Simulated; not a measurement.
# VO2 (Paramontroseite): field gradients as cell or settings change, part 3 of 4

Aim: follow the field gradients at the nuclei of VO2 (Paramontroseite) through further changes. The cell is a structure deposited in the COD. Planned: denser k-mesh and wider smearing, since the run found no gap; ions relaxed at fixed cell; a check of xc_grid with symmetry; functional r2SCAN at the relaxed positions.

DFT, PBE, plane-wave PAW, default files, scalar-relativistic, as far as a step names no other.

## (4) Settings changed: basis.xc_grid = 3, crystal.symmetry = detect: false

input.yaml

```yaml
crystal:
  lattice:
    - [9.39, 0.0, 0.0]
    - [0.0, 2.93, 0.0]
    - [0.0, 0.0, 4.89]
  atoms:
    - { symbol: V, position: [0.143, 0.25, 0.088], spin: 1.0 }
    - { symbol: V, position: [0.857, 0.75, 0.912], spin: 1.0 }
    - { symbol: V, position: [0.357, 0.75, 0.588], spin: 1.0 }
    - { symbol: V, position: [0.643, 0.25, 0.412], spin: 1.0 }
    - { symbol: O, position: [0.765, 0.25, 0.106] }
    - { symbol: O, position: [0.235, 0.75, 0.894] }
    - { symbol: O, position: [0.735, 0.75, 0.606] }
    - { symbol: O, position: [0.265, 0.25, 0.394] }
    - { symbol: O, position: [0.987, 0.25, 0.773] }
    - { symbol: O, position: [0.013, 0.75, 0.227] }
    - { symbol: O, position: [0.513, 0.75, 0.273] }
    - { symbol: O, position: [0.487, 0.25, 0.727] }
  symmetry: { detect: false }
magnetization:
  spin_polarized: true
kpoints:
  mp_grid: { grid: [4, 12, 8] }
scf:
  occupations: { method: fermi_dirac, width: 0.05 }
hamiltonian:
  xc: pbe
  pseudopotentials: { kind: paw }
output:
  forces: true
  stress: true
  populations: true
  efg:
    quadrupole_moments_barn: { V: -0.052, O: -0.02558 }
    contact_densities: true
  write_density: true
  write_potential: true
  elf: true
  volumetric_format: npy
basis:
  xc_grid: 3
```

Launch:

```console
$ dft run input.yaml --threads 4 --pin off --max-ram 8192MiB --backend cpu --events-out ev --progress --plain --runs-dir out
```

The log of the run:

```text
Warning: RAYON_NUM_THREADS=4 ignored (pool sized by the plan → 4); use --threads N
Engine: dft, aarch64-unknown-linux-gnu
Pseudopotentials: kind: paw
Pseudopotential: V, paw, valence charge 13, recommended cutoff 420 eV (normal), V.paw
Pseudopotential: O, paw, valence charge 6, recommended cutoff 420 eV (normal), O.paw
Functional definition: PBE
  parameter kappa = 0.804
  parameter beta = 0.06672455060314922
  exchange = pbe_x(kappa = kappa, mu = beta*pi^2/3)
  correlation = pbe_c(beta = beta)
Crystal: 12 atoms, lattice volume = 134.537 Å³
Basis set: ecut = 420 eV, 2607 PW (Γ), exchange–correlation on 192×60×108 points (27 copies of the dense FFT grid, shifted against one another)
Bands: 64, of which v1, the nominal top of the filled ones, is band 50 counted from 1 (49 counted from 0)
Symmetry: 1 space group operations
k-points: 196 of 384 (time reversal used)
Non-local potential: V, projectors of the file, l = 0: 3, l = 1: 2, l = 2: 3, l = 3: 1
Non-local potential: O, projectors of the file, l = 0: 2, l = 1: 2, l = 2: 1
PAW form: soft (Blöchl's): semilocal exchange-correlation on the pseudo side does not see the compensation charge
PAW one-centre angular grid: V, 590 points (default); XC on 64 Gauss nodes
PAW one-centre angular grid: O, 110 points (default); XC on 64 Gauss nodes
Initial density: superposition of atomic densities (chi_scale 0.1, normalization cell, long waves kept (reshape's long-wave potential 0.04 eV rms))
Starting moments: Σ|m| = 4 μB on 4 of 12 sites
Initial wavefunctions: pseudopotential atomic-orbital guess
Functional: x = pbe(κ = 0.804, μ = 0.2195149727645171), c = pbe(β = 0.06672455060314922)
SCF iter   1: F=—  HF=-16196.336670 eV  |F-HF|=—  |Δ(HF+E_count)|=         —  Δρ=3.33e-2 (↑3.33e-2 ↓2.75e-2)  dr2=4.24e0  dr2_m=2.81e-1  M=4.000 μB ∫|m|=4.738 μB  β_m=0.30  ethr=3.10e-3  ⟨swp⟩=5.8  Hψ=84750  notcnv=0
Mixer restart at iter 1: flushing history
preconditioner: auto → Kerker (q_TF=auto, 2.597 Å⁻¹)  [metal: Δε(μ)=0.000 eV  Ē_g=8.987 eV  σ=0.050 eV  W_gap=0.00  n_scr=44 (ndim 8)  ℏωp=26.4 eV  f_vac=0.007  D(μ)=7.40/eV (n_scr^D=70)]
spin=Collinear: Kerker preconditioning applied to the charge; magnetization (m = ρ↑ − ρ↓) channel mixes plain (no charge-response kernel on spin).
SCF iter   2: F=—  HF=-16196.195311 eV  |F-HF|=—  |Δ(HF+E_count)|=   1.41e-1  Δρ=2.39e-2 (↑2.39e-2 ↓1.97e-2)  dr2=2.45e0  dr2_m=1.55e-1  M=4.000 μB ∫|m|=4.816 μB  β_m=0.63  ethr=3.10e-3  ⟨swp⟩=2.0  Hψ=32957  notcnv=0  defer=745
SCF iter   3: F=—  HF=-16196.033278 eV  |F-HF|=—  |Δ(HF+E_count)|=   1.62e-1  Δρ=1.18e-2 (↑1.18e-2 ↓1.04e-2)  dr2=9.97e-1  dr2_m=9.32e-3  M=4.000 μB ∫|m|=5.061 μB  β_m=0.62  ethr=2.45e-3  ⟨swp⟩=2.0  Hψ=39621  notcnv=0  defer=745
SCF iter   4: F=—  HF=-16195.790804 eV  |F-HF|=—  |Δ(HF+E_count)|=   2.42e-1  Δρ=5.48e-3 (↑5.48e-3 ↓4.23e-3)  dr2=1.40e-1  dr2_m=2.94e-3  M=4.000 μB ∫|m|=5.155 μB  β_m=0.81  ethr=9.97e-4  ⟨swp⟩=2.6  Hψ=43135  notcnv=0  defer=777
SCF iter   5: F=—  HF=-16195.855279 eV  |F-HF|=—  |Δ(HF+E_count)|=         —  Δρ=2.56e-3 (↑2.45e-3 ↓2.56e-3)  dr2=3.34e-2  dr2_m=1.75e-4  M=4.000 μB ∫|m|=5.134 μB  β_m=0.81  ethr=1.40e-4  ⟨swp⟩=2.4  Hψ=46725  notcnv=0  defer=777
SCF iter   6: F=—  HF=-16195.870320 eV  |F-HF|=—  |Δ(HF+E_count)|=   1.50e-2  Δρ=8.97e-4 (↑8.17e-4 ↓8.97e-4)  dr2=5.92e-3  dr2_m=7.66e-5  M=4.000 μB ∫|m|=5.125 μB  β_m=0.91  ethr=3.34e-5  ⟨swp⟩=2.2  Hψ=41814  notcnv=0  defer=788
SCF iter   7: F=—  HF=-16195.874201 eV  |F-HF|=—  |Δ(HF+E_count)|=   3.88e-3  Δρ=3.98e-4 (↑3.82e-4 ↓3.98e-4)  dr2=1.02e-3  dr2_m=2.06e-5  M=4.000 μB ∫|m|=5.116 μB  β_m=0.95  ethr=5.92e-6  ⟨swp⟩=2.0  Hψ=34694  notcnv=0  defer=788
SCF iter   8: F=—  HF=-16195.874724 eV  |F-HF|=—  |Δ(HF+E_count)|=   5.23e-4  Δρ=2.36e-4 (↑2.36e-4 ↓1.63e-4)  dr2=1.97e-4  dr2_m=2.43e-6  M=4.000 μB ∫|m|=5.107 μB  β_m=0.90  ethr=1.02e-6  ⟨swp⟩=2.0  Hψ=37768  notcnv=0  defer=788
SCF iter   9: F=—  HF=-16195.874816 eV  |F-HF|=—  |Δ(HF+E_count)|=   9.26e-5  Δρ=5.35e-5 (↑5.35e-5 ↓5.12e-5)  dr2=3.00e-5  dr2_m=9.34e-8  M=4.000 μB ∫|m|=5.107 μB  β_m=0.95  ethr=1.97e-7  ⟨swp⟩=2.1  Hψ=36320  notcnv=0  defer=788
SCF iter  10: F=—  HF=-16195.874817 eV  |F-HF|=—  |Δ(HF+E_count)|=   8.77e-7  Δρ=2.38e-5 (↑2.38e-5 ↓2.08e-5)  dr2=6.54e-6  dr2_m=4.59e-8  M=4.000 μB ∫|m|=5.107 μB  β_m=0.97  ethr=3.00e-8  ⟨swp⟩=2.2  Hψ=34386  notcnv=0  defer=788
SCF iter  11: F=—  HF=-16195.874817 eV  |F-HF|=—  |Δ(HF+E_count)|=   1.42e-7  Δρ=1.74e-5 (↑1.74e-5 ↓8.70e-6)  dr2=1.36e-6  dr2_m=6.49e-8  M=4.000 μB ∫|m|=5.107 μB  β_m=0.89  ethr=6.54e-9  ⟨swp⟩=2.0  Hψ=34539  notcnv=0  defer=788
SCF iter  12: F=—  HF=-16195.874817 eV  |F-HF|=—  |Δ(HF+E_count)|=   7.34e-8  Δρ=1.20e-5 (↑1.20e-5 ↓4.43e-6)  dr2=3.64e-7  dr2_m=4.04e-8  M=4.000 μB ∫|m|=5.107 μB  β_m=0.81  ethr=1.36e-9  ⟨swp⟩=2.1  Hψ=37457  notcnv=0  defer=788
SCF iter  13: F=—  HF=-16195.874817 eV  |F-HF|=—  |Δ(HF+E_count)|=   5.38e-8  Δρ=3.27e-6 (↑3.27e-6 ↓1.81e-6)  dr2=2.82e-8  dr2_m=2.32e-9  M=4.000 μB ∫|m|=5.107 μB  β_m=0.91  ethr=3.64e-10  ⟨swp⟩=2.0  Hψ=34961  notcnv=0  defer=788
SCF iter  14: F=-16195.874817 eV  HF=-16195.874817 eV  |F-HF|=2.17e-8  |Δ(HF+E_count)|=   1.43e-8  Δρ=2.68e-6 (↑2.68e-6 ↓1.05e-6)  dr2=2.56e-8  dr2_m=1.39e-9  M=4.000 μB ∫|m|=5.107 μB  ethr=2.82e-11  ⟨swp⟩=8.5  Hψ=148980  notcnv=0
SCF 1 converged in 14 iterations: F = -16195.874817 eV  dr2 = 2.56e-8
SCF converged after 14 iterations
Magnetization: 4.0000 μB (52.0000 up, 48.0000 down)
Absolute magnetization: 5.1074 μB (∫|ρ↑−ρ↓|, with the PAW one-centre terms)
Spin contamination: 0.1037 ħ² per cell (⟨S²⟩ above its minimum at these occupations)
Per-site moments (μB) at R_I (Å): [(0.8440596487916096, 0.7773613591169328), (0.8440664727055835, 0.777361359116933), (0.8440827917478192, 0.7773613591169328), (0.844086982558679, 0.777361359116933), (-0.06939289737779392, 0.777361359116933), (-0.06939298719389289, 0.7773613591169328), (-0.06939248140671916, 0.777361359116933), (-0.06939255010063436, 0.7773613591169328), (-0.05610903012187568, 0.8350796519452216), (-0.056109447596904304, 0.8350796519452219), (-0.05610722522923889, 0.8350796519452219), (-0.05610755827550624, 0.8350796519452219)]
Free energy (F): -16195.874817 eV
Harris-Foulkes:  -16195.874817 eV  (|F-HF|=2.17e-8)
Internal energy: -16195.816814 eV  (E = F + TS)
E sigma→0 (E₀):  -16195.845815 eV
Entropy (-TS):   -0.058003 eV (-4.834 meV/atom)
Fermi energy:    8.762116 eV
--- Per-component energies (eV) ---
  E_band       = -1077.239962
  E_kinetic    = 2717.107984
  E_local      = -8193.118854  (includes V_loc(G=0)·N_el)
  E_nonlocal   = 184.453587
  E_hartree    = 3335.565503
  E_xc         = -1104.961520
  E_vxc        = -1404.926310  (∫ρ·V_xc dr)
  E_paw        = -5700.056811  (= ΣΔE_a)
  E_vpaw       = -1051.901113  (= ΣTr[D̂ρ^β])
  E_aug_tail   = 0.020404  (compensation charges beyond the density's cutoff)
  E_ewald      = -7434.827107
  E_smearing   = -0.058003  (= −TS)
  E_closure    = -0.000000  (closes the sum)
  Σ components = -16195.874817   (vs F -16195.874817, Δ=0.00e0)
--- Forces (eV/Å), atoms counted from 1 ---
  atom   1  V     -2.52051753    -0.00000004     0.64003629
  atom   2  V      2.52047814     0.00000002    -0.64003748
  atom   3  V      2.52064005     0.00000003     0.64001939
  atom   4  V     -2.52060215    -0.00000006    -0.64001972
  atom   5  O     -0.15399807     0.00000009     0.25335250
  atom   6  O      0.15399680    -0.00000005    -0.25334881
  atom   7  O      0.15406459    -0.00000011     0.25337928
  atom   8  O     -0.15406720     0.00000015    -0.25338030
  atom   9  O     -1.33877112    -0.00000004     1.74020451
  atom  10  O      1.33879818     0.00000003    -1.74020554
  atom  11  O      1.33876544     0.00000006     1.74019024
  atom  12  O     -1.33878864    -0.00000008    -1.74019062
  max |Σ_I F_I| component: 1.51e-6 eV/Å
--- Stress (GPa, compression-positive) ---
      -14.628203      -0.000001       0.000021
       -0.000001     -17.723687       0.000000
        0.000022       0.000000      -8.374417
  P = ⅓ Tr σ = -13.5754 GPa (-135.754 kbar)
--- PAW observables at the nuclei: V_zz in 10²¹ V/m², potentials from the cell's mean, atoms counted from 1 ---
  atom   1  V  V_zz =    +0.960871   η = 0.2860   by run symmetry: not_imposed   C_q = -1.2082 MHz
            electrostatic potential = -2688.004255 V   contact ρ = 66007.144939 e/Å³   contact ρ_s (e/Å³): all electrons -0.613491, valence +1.260198
  atom   2  V  V_zz =    +0.960895   η = 0.2860   by run symmetry: not_imposed   C_q = -1.2082 MHz
            electrostatic potential = -2688.004613 V   contact ρ = 66007.144862 e/Å³   contact ρ_s (e/Å³): all electrons -0.613505, valence +1.260199
  atom   3  V  V_zz =    +0.961005   η = 0.2860   by run symmetry: not_imposed   C_q = -1.2083 MHz
            electrostatic potential = -2688.005368 V   contact ρ = 66007.144740 e/Å³   contact ρ_s (e/Å³): all electrons -0.613536, valence +1.260203
  atom   4  V  V_zz =    +0.961019   η = 0.2860   by run symmetry: not_imposed   C_q = -1.2083 MHz
            electrostatic potential = -2688.005614 V   contact ρ = 66007.144691 e/Å³   contact ρ_s (e/Å³): all electrons -0.613544, valence +1.260204
  atom   5  O  V_zz =    -2.343546   η = 0.5090   by run symmetry: not_imposed   C_q = +1.4495 MHz
            electrostatic potential = -622.301383 V   contact ρ = 2157.834159 e/Å³   contact ρ_s (e/Å³): all electrons -0.117053, valence -0.235917
  atom   6  O  V_zz =    -2.343558   η = 0.5089   by run symmetry: not_imposed   C_q = +1.4495 MHz
            electrostatic potential = -622.301289 V   contact ρ = 2157.834162 e/Å³   contact ρ_s (e/Å³): all electrons -0.117053, valence -0.235917
  atom   7  O  V_zz =    -2.343576   η = 0.5089   by run symmetry: not_imposed   C_q = +1.4496 MHz
            electrostatic potential = -622.301503 V   contact ρ = 2157.834169 e/Å³   contact ρ_s (e/Å³): all electrons -0.117053, valence -0.235916
  atom   8  O  V_zz =    -2.343590   η = 0.5089   by run symmetry: not_imposed   C_q = +1.4496 MHz
            electrostatic potential = -622.301411 V   contact ρ = 2157.834171 e/Å³   contact ρ_s (e/Å³): all electrons -0.117053, valence -0.235916
  atom   9  O  V_zz =    -0.854084   η = 0.4428   by run symmetry: not_imposed   C_q = +0.5283 MHz
            electrostatic potential = -623.133059 V   contact ρ = 2159.824323 e/Å³   contact ρ_s (e/Å³): all electrons +0.028711, valence -0.061443
  atom  10  O  V_zz =    -0.854057   η = 0.4428   by run symmetry: not_imposed   C_q = +0.5283 MHz
            electrostatic potential = -623.133049 V   contact ρ = 2159.824323 e/Å³   contact ρ_s (e/Å³): all electrons +0.028711, valence -0.061443
  atom  11  O  V_zz =    -0.854098   η = 0.4428   by run symmetry: not_imposed   C_q = +0.5283 MHz
            electrostatic potential = -623.133566 V   contact ρ = 2159.824350 e/Å³   contact ρ_s (e/Å³): all electrons +0.028710, valence -0.061442
  atom  12  O  V_zz =    -0.854078   η = 0.4428   by run symmetry: not_imposed   C_q = +0.5283 MHz
            electrostatic potential = -623.133556 V   contact ρ = 2159.824350 e/Å³   contact ρ_s (e/Å³): all electrons +0.028710, valence -0.061442
--- Band table (eV; the first three rows and the last of 392) ---
  k-point 0 ↑: bands = ["-57.2112", "-57.2059", "-57.2038", "-57.1984", "-31.0414", "-31.0401", "-31.0339", "-30.9996", "-30.9882", "-30.9706", "-30.9587", "-30.9284", "-30.9271", "-30.9159", "-30.9157", "-30.9031", "-10.7111", "-10.3787", "-9.9127", "-9.8268", "-9.1687", "-8.8283", "-8.4415", "-8.4278", "1.8520", "2.1664", "2.4153", "2.5905", "3.1422", "3.5093", "3.7344", "3.7569", "3.7608", "3.7961", "3.8479", "4.2157", "4.9862", "5.4698", "5.5949", "5.6236", "5.8159", "6.1362", "6.5707", "6.6588", "6.8070", "6.8860", "7.0401", "7.5031", "8.2154", "8.4048", "8.4149", "8.7105", "8.7241", "8.7463", "8.7591", "8.9359", "9.1860", "9.4124", "10.0476", "10.2439", "10.8227", "11.4496", "12.0527", "12.1622"]
  k-point 1 ↑: bands = ["-57.2110", "-57.2061", "-57.2036", "-57.1986", "-31.0422", "-31.0419", "-31.0310", "-30.9987", "-30.9890", "-30.9765", "-30.9532", "-30.9280", "-30.9274", "-30.9164", "-30.9152", "-30.9036", "-10.6809", "-10.3582", "-9.9482", "-9.8469", "-9.1354", "-8.8274", "-8.4598", "-8.4513", "1.8765", "2.2205", "2.3946", "2.5595", "3.1592", "3.5541", "3.7264", "3.7515", "3.7992", "3.8092", "3.8503", "4.2846", "4.9881", "5.4910", "5.5944", "5.6296", "5.8001", "6.0305", "6.5340", "6.6742", "6.6881", "6.8680", "7.0398", "7.3645", "8.2584", "8.3992", "8.4220", "8.6606", "8.7256", "8.7502", "8.8502", "8.9116", "9.2670", "9.3963", "10.0061", "10.2223", "10.8652", "11.4969", "12.0482", "12.1630"]
  k-point 2 ↑: bands = ["-57.2104", "-57.2067", "-57.2030", "-57.1992", "-31.0449", "-31.0434", "-31.0253", "-30.9964", "-30.9925", "-30.9841", "-30.9454", "-30.9284", "-30.9266", "-30.9177", "-30.9139", "-30.9050", "-10.5949", "-10.2997", "-10.0404", "-9.9073", "-9.0505", "-8.8244", "-8.5105", "-8.5104", "1.9467", "2.3318", "2.3395", "2.4969", "3.2430", "3.6963", "3.7109", "3.7362", "3.8100", "3.8531", "3.8770", "4.4787", "4.9852", "5.4453", "5.5461", "5.6800", "5.7636", "5.9625", "6.3886", "6.4068", "6.7050", "6.8246", "7.0035", "7.0327", "8.3205", "8.4126", "8.4724", "8.5738", "8.6455", "8.8290", "8.8461", "9.0712", "9.3410", "9.4486", "9.9008", "10.1712", "10.9751", "11.6360", "12.0448", "12.1484"]
  k-point 195 ↓: bands = ["-56.0399", "-56.0399", "-56.0399", "-56.0398", "-30.0667", "-30.0667", "-30.0666", "-30.0666", "-29.8579", "-29.8579", "-29.8579", "-29.8579", "-29.8015", "-29.8015", "-29.8015", "-29.8015", "-9.9115", "-9.9115", "-9.9115", "-9.9115", "-8.6827", "-8.6827", "-8.6827", "-8.6827", "2.5672", "2.5672", "2.5672", "2.5672", "3.2819", "3.2819", "3.2819", "3.2819", "4.0337", "4.0337", "4.0338", "4.0338", "5.4071", "5.4071", "5.4071", "5.4071", "5.5522", "5.5522", "5.5522", "5.5522", "6.6518", "6.6518", "6.6518", "6.6518", "9.7199", "9.7199", "9.7200", "9.7200", "10.4019", "10.4019", "10.4019", "10.4019", "10.6182", "10.6182", "10.6182", "10.6182", "11.9352", "11.9352", "11.9352", "11.9352"]
--- Löwdin populations: 12 sites ---
  site symbol       q [e]    m [muB]
     0      V     11.6300     1.1460
     1      V     11.6300     1.1460
     2      V     11.6300     1.1460
     3      V     11.6300     1.1460
     4      O      6.6377    -0.0887
     5      O      6.6377    -0.0887
     6      O      6.6377    -0.0887
     7      O      6.6377    -0.0887
     8      O      6.6420    -0.0664
     9      O      6.6420    -0.0664
    10      O      6.6420    -0.0664
    11      O      6.6420    -0.0664
  spilling = 0.003614 (of n_electrons = 100.000000)
```

Wall time 3.4 min (4 threads of Arm Neoverse V1, shared host); peak memory 2.3 GiB.

At the end: no gap over 0.1 eV on the mesh, largest force 2.601 eV/Å, pressure -13.6 GPa, net moment 4.00 μB.

Against step 2 (V_zz in 10²¹ V/m²):

```tsv
site	atoms	V_zz, denser mesh	V_zz, new settings	η, denser mesh	η, new settings	m, denser mesh (μB)	m, new settings (μB)
V	1, 2, 3, …	0.96	0.96	0.29	0.29	0.84	0.84
O5	5, 6, 7, …	-2.34	-2.34	0.51	0.51	-0.07	-0.07
O9	9, 10, 11, …	-0.85	-0.85	0.44	0.44	-0.06	-0.06
```

The sizes of the gradients above 0.15 moved by less than 0.1 % at any site. The free energy stayed within 0.1 meV/atom.

Density in a lattice plane of the grid's cell (edges 9.39 and 4.89 Å, at 0.250 of the third edge), which holds V and O.

Ten even steps from ' ' (0.02 e/Å³) to '@' (13.78 e/Å³):
```
..                                            ..
==..                  ::--..                ..--
--..                ..--==..                  ::
                        ..                      
            ....            ..====..            
          ..++==..          --@@@@::            
          ..::..              ::::              
      ::::                        ..::..        
    ::@@%%::                      ..====..      
    ..====..                        ....        
```
Columns run along the first of these edges and rows up along the second, over one cell in 24 and 10 even steps from the bottom left corner. Atoms in the plane (fractional): V at (0.14, 0.09), V at (0.64, 0.41), O at (0.77, 0.11), O at (0.26, 0.39), O at (0.99, 0.77), O at (0.49, 0.73).

ELF in the same plane.

Values, 6 rows by 12 columns:
```
0.62 0.57 0.05 0.05 0.04 0.72 0.85 0.54 0.01 0.10 0.13 0.76
0.85 0.55 0.02 0.11 0.13 0.74 0.63 0.56 0.05 0.06 0.04 0.72
0.11 0.01 0.51 0.80 0.62 0.14 0.28 0.44 0.71 0.08 0.02 0.05
0.04 0.05 0.44 0.67 0.78 0.04 0.07 0.52 0.71 0.19 0.24 0.01
0.07 0.54 0.72 0.19 0.23 0.01 0.04 0.05 0.44 0.68 0.79 0.03
0.27 0.46 0.74 0.08 0.02 0.04 0.07 0.01 0.51 0.82 0.64 0.13
```
Columns run along the first of these edges and rows up along the second, over one cell in 12 and 6 even steps from the bottom left corner. Atoms in the plane (fractional): V at (0.14, 0.09), V at (0.64, 0.41), O at (0.77, 0.11), O at (0.26, 0.39), O at (0.99, 0.77), O at (0.49, 0.73).

Both are smooth fields of the valence electrons: close to the nuclei they are not physical.

Spin density (up less down) in a lattice plane of the grid's cell (edges 9.39 and 4.89 Å, at 0.250 of the third edge), which holds V and O.

Ten even steps from '0' (-0.13 e/Å³) to '9' (1.19 e/Å³):
```
001111100000000000011100
001111000000000000011000
000000011000001111000000
000000011100001111100000
000000000000011442110000
001100000000114993110000
011110000000112321110000
112321110000011110000000
114983110000001100000000
011442110000000000000100
```
Columns run along the first of these edges and rows up along the second, over one cell in 24 and 10 even steps from the bottom left corner. Atoms in the plane (fractional): V at (0.14, 0.09), V at (0.64, 0.41), O at (0.77, 0.11), O at (0.26, 0.39), O at (0.99, 0.77), O at (0.49, 0.73).

Outside the cores ELF peaks at 0.86 beside O, off the lines to its neighbours, 0.6 Å from O; 0.84 in the shell around O, 0.6 Å from O.

(Part 3 of 4 ends here.)
